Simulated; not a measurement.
**LiC: a line through an energy map**

Aim: follow the energy of LiC (Immm, No. 71; 4 atoms in the cell) along one coordinate, volume per atom at fixed shape, with the other held at shift of C3 along [0 1 0] = −0.15 Å.

Program: an electronic-structure code. Level of theory: DFT PBEsol, scalar-relativistic, plane waves, PAW. These are calculated values, not measurements.

16 further runs of the same task are left out: 16 set aside as unsound or not needed.

## Step 1: The structure to begin with

It takes space group Immm (No. 71, orthorhombic). Conventional cell: a = 3.573 Å, b = 4.805 Å, c = 5.305 Å, α = 90.00°, β = 90.00°, γ = 90.00°. Li (site symmetry mm2) has 6 C at 2.18 to 2.35 Å as nearest neighbours. C (site symmetry m2m) is surrounded by 1 C at 1.26 Å.

Coordinates:

```
Li C
1.0
    -1.78673    2.40247    2.65249
     1.78673   -2.40247    2.65249
     1.78673    2.40247   -2.65249
Li C
2 2
Direct
  0.73856 0.23856 0.50000
  0.26144 0.76144 0.50000
  0.13078 0.00000 0.13078
  0.86922 0.00000 0.86922
```

It is the result of an earlier relaxation at this level (volume 11.39 Å³/atom; gap on the mesh: 3.16 eV).

## Step 2: Plan of the line

Atoms count from 1 in the order of the input.

The energy is mapped over a free internal coordinate and the cell.

First coordinate, shift of C3 along [0 1 0], its symmetry partners moved as symmetry demands (measured in the relaxed cell): 7 values from −0.15 Å. Second coordinate, volume per atom at fixed shape: 7 values from 9.79 to 12.98 Å³.

Nothing else is relaxed (all other coordinates fixed). Energies count from the relaxed crystal. Points are written as (first, second).

## Step 3: The run at (−0.15 Å, 9.79 Å³)

File input.yaml:

```yaml
crystal:
  lattice:
    - [-1.6991296369, 2.2846762565, 2.5224363799]
    - [1.6991296369, -2.2846762565, 2.5224363799]
    - [1.6991296369, 2.2846762565, -2.5224363799]
  atoms:
    - { symbol: Li, position: [0.7385573438, 0.2385573438, 0.5] }
    - { symbol: Li, position: [0.2614426562, 0.7614426562, 0.5] }
    - { symbol: C, position: [0.0995627362, 0.0, 0.0995627362] }
    - { symbol: C, position: [0.9004372638, 0.0, 0.9004372638] }
basis:
  ecutwfc: 520.0
kpoints:
  mp_grid: { grid: [8, 8, 8] }
hamiltonian:
  xc: pbesol
  pseudopotentials: { kind: paw }
scf:
  occupations: { method: gaussian, width: 0.05 }
output:
  forces: true
  stress: true
  eigenvalues: true
```

On the command line:

```
dft run input.yaml --threads 1 --pin off --max-ram 2048MiB --backend cpu --events-out ev --progress --plain --runs-dir out
```

Log (excerpt; [...] marks lines left out):

```text
Warning: RAYON_NUM_THREADS=1 ignored (pool sized by the plan → 1); use --threads N
[...]
Pseudopotentials: kind: paw
Pseudopotential: Li, paw, valence charge 3, recommended cutoff 420 eV (normal), Li.paw
Pseudopotential: C, paw, valence charge 4, recommended cutoff 420 eV (normal), C.paw
Functional definition: PBEsol
[...]
Crystal: 4 atoms, lattice volume = 39.168 Å³
Basis set: ecut = 520 eV, 1027 PW (Γ), exchange–correlation on 60×60×60 points (8 copies of the dense FFT grid, shifted against one another)
Bands: 11, of which v1, the nominal top of the filled ones, is band 7 counted from 1 (6 counted from 0)
Symmetry: 8 space group operations
Space group: Immm (ITA 71), of the structure as read, at distance tolerance 3.4e-5 Å
k-points: 95 of 512
[...]
SCF iter   1: F=—  HF=-889.244303 eV  |F-HF|=—  |Δ(HF+E_count)|=         —  Δρ=1.28e-2  dr2=3.46e-2  ethr=1.77e-3  ⟨swp⟩=4.8  Hψ=6038  notcnv=0
[...]
SCF iter   6: F=-889.242782 eV  HF=-889.242782 eV  |F-HF|=1.02e-9  |Δ(HF+E_count)|=   1.54e-7  Δρ=4.06e-6  dr2=2.53e-9  ethr=7.14e-10  ⟨swp⟩=5.0  Hψ=4689  notcnv=0
[...]
SCF converged after 6 iterations
Free energy (F): -889.242782 eV
[...]
E sigma→0 (E₀):  -889.242782 eV
Fermi energy:    4.338686 eV
[...]
--- Forces (eV/Å), atoms counted from 1 ---
  atom   1  Li     0.00000000     0.00000000    -0.14721798
  atom   2  Li     0.00000000     0.00000000     0.14721798
  atom   3  C      0.00000000    80.10149930     0.00000000
  atom   4  C      0.00000000   -80.10149930     0.00000000
[...]
--- Stress (GPa, compression-positive) ---
        3.208858       0.000000       0.000000
        0.000000     297.899171       0.000000
        0.000000       0.000000       4.152486
  P = ⅓ Tr σ = 101.7535 GPa (1017.535 kbar)
--- Band table (eV; the first three rows and the last of 95) ---
  k-point 0: bands = ["-40.4762", "-40.3878", "-11.3478", "-0.4319", "-0.3387", "-0.1048", "1.4353", "6.8659", "10.8092", "11.8276", "12.0770"]
[...]
```

Run time: 6.4 s. Hardware: 1 thread of Arm Neoverse N1, shared host; peak memory 0.33 GiB.

That is 2470 meV/atom from the zero.

## Step 4: The run at (−0.15 Å, 10.32 Å³)

input.yaml: that of step 3 with these lines changed.

```diff
@@ -2,5 +2,5 @@
   lattice:
-    - [-1.6991296369, 2.2846762565, 2.5224363799]
-    - [1.6991296369, -2.2846762565, 2.5224363799]
-    - [1.6991296369, 2.2846762565, -2.5224363799]
+    - [-1.7293040394, 2.3252492296, 2.5672316733]
+    - [1.7293040394, -2.3252492296, 2.5672316733]
+    - [1.7293040394, 2.3252492296, -2.5672316733]
   atoms:
```

On the command line:

```
dft run input.yaml --threads 1 --pin off --max-ram 2048MiB --backend cpu --events-out ev --progress --plain --runs-dir out
```

Log (excerpt; [...] marks lines left out):

```text
[...]
SCF converged after 6 iterations
Free energy (F): -890.488812 eV
[...]
E sigma→0 (E₀):  -890.488812 eV
Fermi energy:    3.956659 eV
[...]
--- Forces (eV/Å), atoms counted from 1 ---
  atom   1  Li    -0.00000000     0.00000000    -0.13107145
  atom   2  Li     0.00000000    -0.00000000     0.13107145
  atom   3  C     -0.00000000    72.52877055     0.00000000
  atom   4  C      0.00000000   -72.52877055     0.00000000
[...]
--- Stress (GPa, compression-positive) ---
        0.942454       0.000000       0.000000
        0.000000     257.440706      -0.000000
        0.000000      -0.000000       1.617004
  P = ⅓ Tr σ = 86.6667 GPa (866.667 kbar)
--- Band table (eV; the first three rows and the last of 95) ---
  k-point 0: bands = ["-40.9268", "-40.8536", "-11.6291", "-0.6307", "-0.5432", "-0.3996", "1.0064", "6.5006", "10.2615", "11.2512", "11.3272"]
[...]
```

Wall time 6.7 s (1 thread of Arm Neoverse N1, shared host); peak memory 0.33 GiB.

That is 2159 meV/atom from the zero.

## Step 5: Point (−0.15 Å, 10.86 Å³)

input.yaml: that of step 4 with these lines changed.

```diff
@@ -2,5 +2,5 @@
   lattice:
-    - [-1.7293040394, 2.3252492296, 2.5672316733]
-    - [1.7293040394, -2.3252492296, 2.5672316733]
-    - [1.7293040394, 2.3252492296, -2.5672316733]
+    - [-1.7585146447, 2.3645262658, 2.6105961652]
+    - [1.7585146447, -2.3645262658, 2.6105961652]
+    - [1.7585146447, 2.3645262658, -2.6105961652]
   atoms:
```

On the command line:

```
dft run input.yaml --threads 1 --pin off --max-ram 2048MiB --backend cpu --events-out ev --progress --plain --runs-dir out
```

Log (excerpt; [...] marks lines left out):

```text
[...]
SCF converged after 6 iterations
Free energy (F): -891.552980 eV
[...]
E sigma→0 (E₀):  -891.552980 eV
Fermi energy:    3.616399 eV
[...]
--- Forces (eV/Å), atoms counted from 1 ---
  atom   1  Li     0.00000000     0.00000000    -0.11442154
  atom   2  Li    -0.00000000    -0.00000000     0.11442154
  atom   3  C     -0.00000000    65.75877630     0.00000000
  atom   4  C      0.00000000   -65.75877630    -0.00000000
[...]
--- Stress (GPa, compression-positive) ---
       -0.857522       0.000000       0.000000
        0.000000     223.049746      -0.000000
        0.000000      -0.000000      -0.388649
  P = ⅓ Tr σ = 73.9345 GPa (739.345 kbar)
--- Band table (eV; the first three rows and the last of 95) ---
  k-point 0: bands = ["-41.3470", "-41.2861", "-11.8738", "-0.8073", "-0.7250", "-0.6576", "0.6154", "6.1668", "9.7605", "10.6469", "10.7240"]
[...]
```

Run time: 7 s. Hardware: 1 thread of Arm Neoverse N1, shared host; peak memory 0.34 GiB.

Energy on the map's scale: 1893 meV/atom.

## Step 6: Point (−0.15 Å, 11.39 Å³)

input.yaml: that of step 5 with these lines changed.

```diff
@@ -2,5 +2,5 @@
   lattice:
-    - [-1.7585146447, 2.3645262658, 2.6105961652]
-    - [1.7585146447, -2.3645262658, 2.6105961652]
-    - [1.7585146447, 2.3645262658, -2.6105961652]
+    - [-1.7867314397, 2.4024670093, 2.6524853]
+    - [1.7867314397, -2.4024670093, 2.6524853]
+    - [1.7867314397, 2.4024670093, -2.6524853]
   atoms:
```

On the command line:

```
dft run input.yaml --threads 1 --pin off --max-ram 2048MiB --backend cpu --events-out ev --progress --plain --runs-dir out
```

Log (excerpt; [...] marks lines left out):

```text
[...]
SCF converged after 6 iterations
Free energy (F): -892.459740 eV
[...]
E sigma→0 (E₀):  -892.459740 eV
Fermi energy:    3.313059 eV
[...]
--- Forces (eV/Å), atoms counted from 1 ---
  atom   1  Li     0.00000000     0.00000000    -0.09757429
  atom   2  Li     0.00000000     0.00000000     0.09757429
  atom   3  C      0.00000000    59.70754168     0.00000000
  atom   4  C      0.00000000   -59.70754168     0.00000000
[...]
--- Stress (GPa, compression-positive) ---
       -2.287860       0.000000       0.000000
        0.000000     193.756952       0.000000
        0.000000       0.000000      -1.974840
  P = ⅓ Tr σ = 63.1648 GPa (631.648 kbar)
--- Band table (eV; the first three rows and the last of 95) ---
  k-point 0: bands = ["-41.7386", "-41.6877", "-12.0862", "-0.9643", "-0.8868", "-0.8840", "0.2588", "5.8617", "9.3007", "10.0304", "10.2417"]
[...]
```

Run time: 6.7 s. Hardware: 1 thread of Arm Neoverse N1, shared host; peak memory 0.34 GiB.

On the map this point reads 1666 meV/atom.

## Step 7: The same system, input altered

input.yaml: that of step 6 with these lines changed.

```diff
@@ -16,8 +16,12 @@
   xc: pbesol
-  pseudopotentials: { kind: paw }
+  pseudopotentials: { kind: nc }
 scf:
   occupations: { method: gaussian, width: 0.05 }
+  max_iter: 100
 output:
   forces: true
+  eigenvalues: true
   stress: true
-  eigenvalues: true
+magnetization:
+  spin_polarized: true
+  spin_orbit: true
```

On the command line:

```
dft run input.yaml --threads 1 --pin off --max-ram 2048MiB --backend cpu --events-out ev --progress --plain --runs-dir out
```

Log:

```text
Error: 2 input errors — fix all and re-run
  1. inconsistent input (magnetization.spin_orbit, magnetization.noncollinear): true requires noncollinear: true — spin–orbit coupling acts on 2-spinor wavefunctions; set both flags
  2. inconsistent input (magnetization.spin_orbit, hamiltonian.pseudopotentials.kind): true requires a fully-relativistic hamiltonian.pseudopotentials.kind (nc_fr or paw_fr), or kind: all_electron without datasets and paw, which then solves Dirac's equation on LAPW. paw_fr resolves this project's PAW files (source: dft) by j as it reads them
```

Run time: 0.04 s. Hardware: 1 thread of Arm Neoverse N1, shared host; peak memory 0.03 GiB.

## Step 8: Reading the log

The run ended at the input check. It says: «2 input errors — fix all and re-run 1. inconsistent input (magnetization.spin_orbit, magnetization.noncollinear): true requires noncollinear: true — spin–orbit coupling acts on 2-spinor wavefunctions; set both flags»

Look at the input: magnetization.spin_orbit is true. Spin-orbit coupling needs two-component spinors and fully relativistic potentials, and the input doesn't provide both.

The cure: delete magnetization.spin_orbit (the default then holds).

## Step 9: Grid point (−0.15 Å, 11.92 Å³)

input.yaml: that of step 6 with these lines changed.

```diff
@@ -2,5 +2,5 @@
   lattice:
-    - [-1.7867314397, 2.4024670093, 2.6524853]
-    - [1.7867314397, -2.4024670093, 2.6524853]
-    - [1.7867314397, 2.4024670093, -2.6524853]
+    - [-1.8140880393, 2.4392511205, 2.6930974349]
+    - [1.8140880393, -2.4392511205, 2.6930974349]
+    - [1.8140880393, 2.4392511205, -2.6930974349]
   atoms:
```

On the command line:

```
dft run input.yaml --threads 1 --pin off --max-ram 2048MiB --backend cpu --events-out ev --progress --plain --runs-dir out
```

Log (excerpt; [...] marks lines left out):

```text
Warning: RAYON_NUM_THREADS=1 ignored (pool sized by the plan → 1); use --threads N
[...]
[... 4 set-up lines as earlier in the session ...]
[...]
Crystal: 4 atoms, lattice volume = 47.668 Å³
Basis set: ecut = 520 eV, 1293 PW (Γ), exchange–correlation on 64×64×64 points (8 copies of the dense FFT grid, shifted against one another)
Bands: 11, of which v1, the nominal top of the filled ones, is band 7 counted from 1 (6 counted from 0)
[... 1 set-up line as earlier in the session ...]
Space group: Immm (ITA 71), of the structure as read, at distance tolerance 3.6e-5 Å
k-points: 95 of 512
[...]
SCF iter   1: F=—  HF=-893.240302 eV  |F-HF|=—  |Δ(HF+E_count)|=         —  Δρ=9.76e-3  dr2=3.27e-2  ethr=1.77e-3  ⟨swp⟩=4.6  Hψ=6021  notcnv=0
[...]
SCF iter   6: F=-893.234715 eV  HF=-893.234715 eV  |F-HF|=3.25e-9  |Δ(HF+E_count)|=   3.73e-7  Δρ=2.54e-6  dr2=1.44e-9  ethr=7.14e-10  ⟨swp⟩=5.2  Hψ=4786  notcnv=0
[...]
SCF converged after 6 iterations
Free energy (F): -893.234715 eV
[...]
E sigma→0 (E₀):  -893.234715 eV
Fermi energy:    3.038252 eV
[...]
--- Forces (eV/Å), atoms counted from 1 ---
  atom   1  Li     0.00000000     0.00000000    -0.08068680
  atom   2  Li    -0.00000000    -0.00000000     0.08068680
  atom   3  C     -0.00000000    54.26833009     0.00000000
  atom   4  C      0.00000000   -54.26833009    -0.00000000
[...]
--- Stress (GPa, compression-positive) ---
       -3.430660       0.000000       0.000000
        0.000000     168.616026      -0.000000
        0.000000      -0.000000      -3.234979
  P = ⅓ Tr σ = 53.9835 GPa (539.835 kbar)
--- Band table (eV; the first three rows and the last of 95) ---
  k-point 0: bands = ["-42.1055", "-42.0626", "-12.2713", "-1.1046", "-1.0837", "-1.0316", "-0.0685", "5.5811", "8.8743", "9.4699", "9.7978"]
[...]
```

Run time: 7.2 s. Hardware: 1 thread of Arm Neoverse N1, shared host; peak memory 0.34 GiB.

On the map this point reads 1472 meV/atom.

## Step 10: Grid point (−0.15 Å, 12.45 Å³)

input.yaml: that of step 9 with these lines changed.

```diff
@@ -2,5 +2,5 @@
   lattice:
-    - [-1.8140880393, 2.4392511205, 2.6930974349]
-    - [1.8140880393, -2.4392511205, 2.6930974349]
-    - [1.8140880393, 2.4392511205, -2.6930974349]
+    - [-1.8406909164, 2.4750217647, 2.732590634]
+    - [1.8406909164, -2.4750217647, 2.732590634]
+    - [1.8406909164, 2.4750217647, -2.732590634]
   atoms:
```

On the command line:

```
dft run input.yaml --threads 1 --pin off --max-ram 2048MiB --backend cpu --events-out ev --progress --plain --runs-dir out
```

Log (excerpt; [...] marks lines left out):

```text
Warning: RAYON_NUM_THREADS=1 ignored (pool sized by the plan → 1); use --threads N
[...]
[... 4 set-up lines as earlier in the session ...]
[...]
Crystal: 4 atoms, lattice volume = 49.796 Å³
Basis set: ecut = 520 eV, 1349 PW (Γ), exchange–correlation on 64×64×64 points (8 copies of the dense FFT grid, shifted against one another)
Bands: 11, of which v1, the nominal top of the filled ones, is band 7 counted from 1 (6 counted from 0)
[... 1 set-up line as earlier in the session ...]
Space group: Immm (ITA 71), of the structure as read, at distance tolerance 3.7e-5 Å
k-points: 95 of 512
[...]
SCF iter   1: F=—  HF=-893.903599 eV  |F-HF|=—  |Δ(HF+E_count)|=         —  Δρ=9.12e-3  dr2=3.18e-2  ethr=1.77e-3  ⟨swp⟩=4.6  Hψ=6025  notcnv=0
[...]
SCF iter   6: F=-893.898067 eV  HF=-893.898067 eV  |F-HF|=2.59e-9  |Δ(HF+E_count)|=   2.73e-7  Δρ=2.47e-6  dr2=1.41e-9  ethr=7.14e-10  ⟨swp⟩=5.2  Hψ=4779  notcnv=0
[...]
SCF converged after 6 iterations
Free energy (F): -893.898067 eV
[...]
E sigma→0 (E₀):  -893.898067 eV
Fermi energy:    2.787853 eV
[...]
--- Forces (eV/Å), atoms counted from 1 ---
  atom   1  Li    -0.00000000     0.00000000    -0.06387883
  atom   2  Li     0.00000000     0.00000000     0.06387883
  atom   3  C     -0.00000000    49.35596896     0.00000000
  atom   4  C      0.00000000   -49.35596896    -0.00000000
[...]
--- Stress (GPa, compression-positive) ---
       -4.346480       0.000000       0.000000
        0.000000     146.899260      -0.000000
        0.000000      -0.000000      -4.238416
  P = ⅓ Tr σ = 46.1048 GPa (461.048 kbar)
--- Band table (eV; the first three rows and the last of 95) ---
  k-point 0: bands = ["-42.4506", "-42.4142", "-12.4327", "-1.2611", "-1.2306", "-1.1616", "-0.3703", "5.3218", "8.4738", "8.9606", "9.3871"]
[...]
```

It took 7.1 s on 1 thread of Arm Neoverse N1, shared host; peak memory 0.35 GiB.

On the map this point reads 1306 meV/atom.

## Step 11: The run at (−0.15 Å, 12.98 Å³)

input.yaml: that of step 10 with these lines changed.

```diff
@@ -2,5 +2,5 @@
   lattice:
-    - [-1.8406909164, 2.4750217647, 2.732590634]
-    - [1.8406909164, -2.4750217647, 2.732590634]
-    - [1.8406909164, 2.4750217647, -2.732590634]
+    - [-1.8664983527, 2.5097228468, 2.7709029645]
+    - [1.8664983527, -2.5097228468, 2.7709029645]
+    - [1.8664983527, 2.5097228468, -2.7709029645]
   atoms:
@@ -23 +23,5 @@
   eigenvalues: true
+  write_density: true
+  write_potential: true
+  elf: true
+  volumetric_format: npy
```

On the command line:

```
dft run input.yaml --threads 1 --pin off --max-ram 2048MiB --backend cpu --events-out ev --progress --plain --runs-dir out
```

Log (excerpt; [...] marks lines left out):

```text
[...]
SCF converged after 6 iterations
Free energy (F): -894.463311 eV
[...]
E sigma→0 (E₀):  -894.463311 eV
Fermi energy:    2.559616 eV
[...]
--- Forces (eV/Å), atoms counted from 1 ---
  atom   1  Li     0.00000000     0.00000000    -0.04731720
  atom   2  Li     0.00000000     0.00000000     0.04731720
  atom   3  C      0.00000000    44.92237543     0.00000000
  atom   4  C      0.00000000   -44.92237543     0.00000000
[...]
--- Stress (GPa, compression-positive) ---
       -5.077842       0.000000       0.000000
        0.000000     128.124786       0.000000
        0.000000       0.000000      -5.033574
  P = ⅓ Tr σ = 39.3378 GPa (393.378 kbar)
--- Band table (eV; the first three rows and the last of 95) ---
  k-point 0: bands = ["-42.7749", "-42.7439", "-12.5730", "-1.4187", "-1.3435", "-1.2781", "-0.6487", "5.0822", "8.0938", "8.5018", "9.0074"]
[...]
```

Wall time 9.8 s (1 thread of Arm Neoverse N1, shared host); peak memory 0.35 GiB.

Axes a, b and c in the maps are those of this run's conventional cell (a, b, c = 3.733, 5.019, 5.542 Å).

Density in a lattice plane of the grid's cell (edges 5.02 and 5.54 Å, at 0.000 of the third edge), which holds Li and C.

Values in e/Å³, 12 rows by 10 columns:
```
2.14 1.39 0.88 0.28 0.09 0.07 0.10 0.28 0.88 1.39
0.45 0.39 0.26 0.13 0.36 2.80 0.36 0.13 0.26 0.39
0.09 0.08 0.07 0.05 1.29 8.43 1.29 0.05 0.07 0.08
0.02 0.03 0.03 0.03 0.13 1.08 0.13 0.03 0.03 0.03
0.01 0.01 0.02 0.03 0.04 0.05 0.04 0.03 0.02 0.01
0.01 0.01 0.02 0.03 0.04 0.05 0.04 0.03 0.02 0.01
0.01 0.01 0.02 0.03 0.04 0.05 0.04 0.03 0.02 0.01
0.02 0.03 0.03 0.03 0.13 1.08 0.13 0.03 0.03 0.03
0.09 0.08 0.07 0.05 1.29 8.43 1.29 0.05 0.07 0.08
0.45 0.39 0.26 0.13 0.36 2.80 0.36 0.13 0.26 0.39
2.14 1.39 0.88 0.28 0.10 0.07 0.09 0.28 0.88 1.39
4.55 2.24 1.59 0.40 0.11 0.05 0.11 0.40 1.59 2.24
```
Columns run along the first of these edges and rows up along the second, over one cell in 10 and 12 even steps from the bottom left corner. Atoms in the plane (fractional): Li at (0.50, 0.24), Li at (0.50, 0.76), C at (0.10, 0.00), C at (0.90, 0.00).

ELF in the same plane.

Ten even steps from '0' (0.01) to '9' (0.99):
```
8623799984101489997326
8766899840000048998667
7767888401353004888767
5556664105999501466655
3333331017999710133333
1111100004898400001111
0000000000121000000000
0000000000000000000000
0000000000000000000000
0000000000000000000000
0000000000000000000000
0000000000000000000000
0000000000121000000000
1111100004898400001111
3333331017999710133333
5556664105999501466655
7767888400353104888767
8766899840000048998667
8623799984101489997326
8502799996202699997205
```
Columns run along the first of these edges and rows up along the second, over one cell in 22 and 20 even steps from the bottom left corner. Atoms in the plane (fractional): Li at (0.50, 0.24), Li at (0.50, 0.76), C at (0.10, 0.00), C at (0.90, 0.00).

Both are smooth fields of the valence electrons: close to the nuclei they are not physical.

The highest ELF values outside the cores: 0.97 on the C–Li line, 1.1 Å from C; 0.97 beside C, off the lines to its neighbours, 1.0 Å from C; 0.89 between the atoms, 0.6 Å from C.

That is 1165 meV/atom from the zero.

## Step 12: The line in numbers

```
volume per atom at fixed shape (Å³)  step  energy (meV/atom)  slope (meV/atom per Å³)  pressure (GPa)  band gap on the k-mesh (eV)  largest force on an atom (eV/Å)
                               9.79     3               2470                     −635             102                        4.497                             80.1
                              10.32     4               2159                     −541              87                        4.485                             72.5
                              10.86     5               1893                     −461              74                        4.463                             65.8
                              11.39     6               1666                     −394              63                        4.433                             59.7
                              11.92     9               1472                     −337              54                        4.402                             54.3
                              12.45    10               1306                     −288              46                        4.369                             49.4
                              12.98    11               1165                     −246              39                        4.336                             44.9
```

Energies count from the relaxed crystal. Slopes come from the forces (and the stress, where the cell changes), not from differences of energies.

```csv
run,outcome
"step 7, run with pseudopotentials.kind nc, spin_polarized true, spin_orbit true (against step 6)",refused
```

The energy is lowest at the end of the line, 12.98 Å³, so the minimum along this coordinate may lie outside the range. The highest point computed, at 9.79 Å³, lies 1305 meV/atom above the lowest. This is one cut through a surface in two coordinates; the map's lowest point lies off it. With the other coordinates free, the energies away from the reference would be the same or lower. Where forces pass 15 eV/Å atoms stand far too close, the PAW spheres overlap strongly and those numbers are rough.

The gaps are Kohn-Sham values of a semilocal functional, not quasiparticle or optical gaps. Such gaps usually fall short of the measured ones.
